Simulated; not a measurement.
# CdAg: energy from the work of forces and stress

```xyz
2
Lattice="4.7595 0.0000 0.0000 0.0000 1.4754 2.7002 0.0000 -1.4754 2.7002" Properties=species:S:1:pos:R:3 pbc="T T T"
Cd    2.3798    0.0000    3.5673
Ag    0.0000    0.0000    1.8331
```

Computed with an electronic-structure code, DFT PBEsol, scalar-relativistic, plane waves, PAW.

Cutoff 420 eV; k points 10×16×16 on the computed 2-atom cell (Γ-centred); Gaussian smearing, width 0.10 eV; no spin polarisation.

At the start the stress (GPa, compression positive, xx yy zz yz xz xy) is -3.96 -2.06 -4.11 0.00 0.00 0.00 and the forces (eV/Å) are Cd1 (0.00, 0.00, 0.02); Ag2 (0.00, 0.00, -0.02). Each variant moves atoms by u and then strains the cell by ε, so an atom ends at (r + u)(1 + ε); shears are tensor components, each standing twice in ε. The starting volume is 37.92 Å³.

Variant 1: strain (xx yy zz yz xz xy, %) 4.78 -2.48 0.04 0.00 0.00 0.00, moves (Å) Cd1 (0.000, 0.000, -0.030); Ag2 (0.000, 0.000, 0.030). There the stress is -7.66 -1.40 -5.18 0.00 0.00 0.00 GPa and the forces (eV/Å) are Cd1 (0.00, 0.00, 0.03); Ag2 (0.00, 0.00, -0.03).

Variant 2: strain (xx yy zz yz xz xy, %) 4.74 1.30 3.86 0.00 0.00 0.00, moves (Å) Cd1 (0.000, 0.000, -0.060); Ag2 (0.000, 0.000, 0.060). There the stress is -9.86 -6.92 -8.82 0.00 0.00 0.00 GPa and the forces (eV/Å) are Cd1 (0.00, 0.00, 0.09); Ag2 (0.00, 0.00, -0.09).

Variant 3: strain (xx yy zz yz xz xy, %) 0.61 -2.68 0.03 1.92 0.00 0.00, moves (Å) Cd1 (0.000, -0.148, 0.022); Ag2 (0.000, 0.148, -0.022). There the stress is -0.76 1.77 -2.82 -1.88 0.00 0.00 GPa and the forces (eV/Å) are Cd1 (0.00, 0.29, -0.15); Ag2 (0.00, -0.29, 0.15).

Variant 4: strain (xx yy zz yz xz xy, %) -3.62 -3.36 -4.99 0.00 0.00 0.00, moves (Å) Cd1 (0.000, 0.000, 0.250); Ag2 (0.000, 0.000, -0.250). There the stress is 14.64 15.34 4.32 0.00 0.00 0.00 GPa and the forces (eV/Å) are Cd1 (0.00, 0.00, -0.35); Ag2 (0.00, 0.00, 0.35).

Q: Estimate each change of free energy from forces and stresses by the trapezoid rule along the path (r + tu)(1 + tε), t from 0 to 1, and compare with the computed change.

A: The derivative of the energy along the path is −F·u(1 + tε) for the atoms and −V σ(1 + tε)⁻¹ : ε for the cell, with F, σ and V taken at t (σ positive in compression; 1 eV/Å³ = 160.2 GPa). Averaging t = 0 and t = 1 gives, in meV per atom:
| variant | work on atoms | work on cell | sum | computed |
| --- | --- | --- | --- | --- |
| 1 | 0.7 | 27.5 | 28.2 | 28.3 |
| 2 | 3.5 | 78.3 | 81.7 | 85.0 |
| 3 | 22.4 | 5.7 | 28.0 | 28.0 |
| 4 | 38.8 | 43.9 | 82.7 | 83.7 |

The rule is exact for a quadratic energy surface and overshoots a term ct³ by c/2, so the difference between the last two columns measures the net anharmonic part along the path (terms of opposite sign can cancel, and the finite basis adds a little): 0 to 4 % here.

Timing: 5 timed runs behind this (PBEsol single point; inputs of 2 atoms) took 12 to 24 s of wall time each (median 15 s), on one thread (processor not recorded). The program was a development build.
